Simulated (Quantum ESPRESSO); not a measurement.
# EuO under changes of volume

One of the cells (17.013 Å³/atom); the others are scaled copies at fixed shape and fractional positions:

```xyz
2
Lattice="0.0000 2.5720 2.5720 2.5720 0.0000 2.5720 2.5720 2.5720 0.0000" Properties=species:S:1:pos:R:3 pbc="T T T"
Eu    0.0000    0.0000    0.0000
O     2.5720    2.5720    2.5720
```

```yaml
Program: Quantum ESPRESSO 7.5
Functional: PBE
Potentials_or_basis: SSSP 1.3 efficiency PBE
Cutoff: 748 eV
Density_cutoff: 5987 eV
k_mesh: 9 × 9 × 9
Occupations: fermi-dirac, width 0.05 eV
Spin: collinear spin, ferromagnetic start
Starting_moments: "[7.0, 0.0] μB"
```

```csv
volume (Å³/atom),energy over the lowest point (meV/atom),pressure (GPa),moment (μB per cell)
15.992,0.92,1.3,6.92
16.333,0.00,-0.8,6.94
16.673,3.38,-2.7,6.95
17.013,?,?,?
17.354,21.18,-5.8,6.97
17.694,34.76,-7.2,6.98
18.034,50.97,-8.2,6.98
```

Task: What does the run at 17.013 Å³/atom give?

Result: Energy over the lowest point 10.61 meV/atom; pressure -4.4 GPa; moment 6.96 μB per cell.

Worked out: A Birch-Murnaghan fit of order 3 (a polynomial in V^(-2/3)) to the other rows has its minimum at 16.23 Å³/atom with B0 = V·E''(V) = 100 GPa and B' = 4.8. It gives 10.58 meV/atom at 17.013 Å³/atom, against the run's 10.61, and -dE/dV = -4.2 GPa, against -4.4. A straight line through the other rows of the moment, of slope 0.0294 μB per Å³/atom, gives 6.96 μB, against the run's 6.96.

Energies are extrapolated to zero smearing.

Caveats: a cell with one magnetic atom can't hold antiferromagnetic order, which such compounds often take; without U or exact exchange the f levels are misplaced, which can close gaps and shift moments and volumes.

Run times: 7 timed runs behind this (PBE single point; inputs of 2 atoms) took 74 s to 1.9 min of wall time each (median 1.9 min), on one thread of Arm Neoverse V1. Launch command: `OMP_NUM_THREADS=1 pw.x -in pw.in > pw.out`. The hosts were shared, so the times are rough.
